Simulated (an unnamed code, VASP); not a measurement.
FeNi (Tetrataenite): VASP beside the unnamed code

File INCAR:

```
PREC = Accurate ; ENCUT = 520
EDIFF = 1E-7 ; ISMEAR = -1
SIGMA = 0.05 ; LREAL = False
LASPH = True ; NELM = 100
ALGO = Normal ; ISIF = 2
LWAVE = False ; LCHARG = False
ISPIN = 2 ; MAGMOM = 1 3
LORBIT = 11 ; LMAXMIX = 4
GGA = PE ; NBANDS = 20
```

KPOINTS

```
regular mesh
0
Gamma
  10 10 8
```

File POSCAR:

```
FeNi
1.0
    2.4987660737      0.0000000000      0.0000000000
    0.0000000000      2.4987660737      0.0000000000
    0.0000000000      0.0000000000      3.5335886601
Ni Fe
1 1
Direct
    0.5000000000      0.5000000000      0.5000000000
    0.0000000000      0.0000000000      0.0000000000
```

The input input.yaml:

```yaml
crystal:
  lattice:
    - [2.4987660737, 0.0, 0.0]
    - [0.0, 2.4987660737, 0.0]
    - [0.0, 0.0, 3.5335886601]
  atoms:
    - { symbol: Ni, position: [0.5, 0.5, 0.5], spin: 1.0 }
    - { symbol: Fe, position: [0.0, 0.0, 0.0], spin: 3.0 }
hamiltonian:
  xc: pbe
  pseudopotentials: { kind: paw }
magnetization:
  spin_polarized: true
kpoints:
  mp_grid: { grid: [10, 10, 8] }
scf:
  occupations: { method: fermi_dirac, width: 0.05 }
output:
  forces: true
  stress: true
  eigenvalues: true
```

Change from the starting cell: volume scaled by 0.96.

Alike in both runs: task single point; functional PBE; k mesh 10 × 10 × 8; occupations fermi-dirac, width 0.05 eV; collinear spin, ferromagnetic start.

|  | VASP | unnamed code |
| --- | --- | --- |
| version | VASP 6.6.1 | unnamed code |
| potentials or method | VASP PAW PBE potentials, release 64 (Ni, Fe) | unnamed-code PAW |
| plane-wave cutoff (eV) | 520 | 420 |
| valence electrons in the cell | 18 | 34 |

```tsv
	VASP	unnamed code	unnamed code less VASP
gap on the k mesh at the Fermi level (eV)	none	none	-
pressure (GPa)	5.3	5.5	+0.17
largest component of the traceless stress (GPa)	0.07	0.03	-0.041
net moment per atom (μB)	1.64	1.64	+0.001
size of the moment on the site where the two differ most (μB)	0.64	0.70	+0.066
```

Site moments also hang on the region over which each program counts them. A gap of «none» marks a metal or a gap that the smearing closes. The two sets of potentials don't hold the same shells in valence.

Time and hardware:

|  | VASP | unnamed code |
| --- | --- | --- |
| wall time | not given | 3 s |
| run on | 1 core | 2 threads |
| processor | Intel Xeon Platinum 8488C (Sapphire Rapids) | Intel Xeon 6975P-C (Granite Rapids) |
| launch command | `mpirun -np 1 vasp_std > vasp.out` | `dft run input.yaml --threads 2 --pin off --max-ram 5120MiB --backend cpu --events-out ev --progress --plain --runs-dir out` |

Each run was timed once on a shared host, so it is rough. A time includes anything else that the run computed. The unnamed code was a development build.
